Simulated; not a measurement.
Pt:

```
CELL_PARAMETERS angstrom
0.00000 1.96090 1.96090
1.96090 0.00000 1.96090
1.96090 1.96090 0.00000
ATOMIC_POSITIONS crystal
Pt 0.00000 0.00000 0.00000
```

Base run:

- Program: an electronic-structure code
- Functional: PBE
- Potentials or basis: all-electron LAPW, scalar-relativistic
- Cutoff: 270 eV (chosen from the basis error)
- Basis error allowed: 0.001 eV/atom
- k mesh: 12 × 12 × 12
- Occupations: fermi-dirac, width 0.05 eV
- Spin: no spin polarisation

Its results: pressure 10.2 GPa.

Problem. After a change of settings the same cell gave: pressure 4.2 GPa. Which change was it?
A. functional from PBE to r2SCAN
B. functional from PBE to LDA
C. functional from PBE to PBEsol

Solution. A.

Timing: 4 timed runs behind this needed 12 to 16 s of wall time each, on one thread of Arm Neoverse V1. The hosts were shared, and the program was a development build.
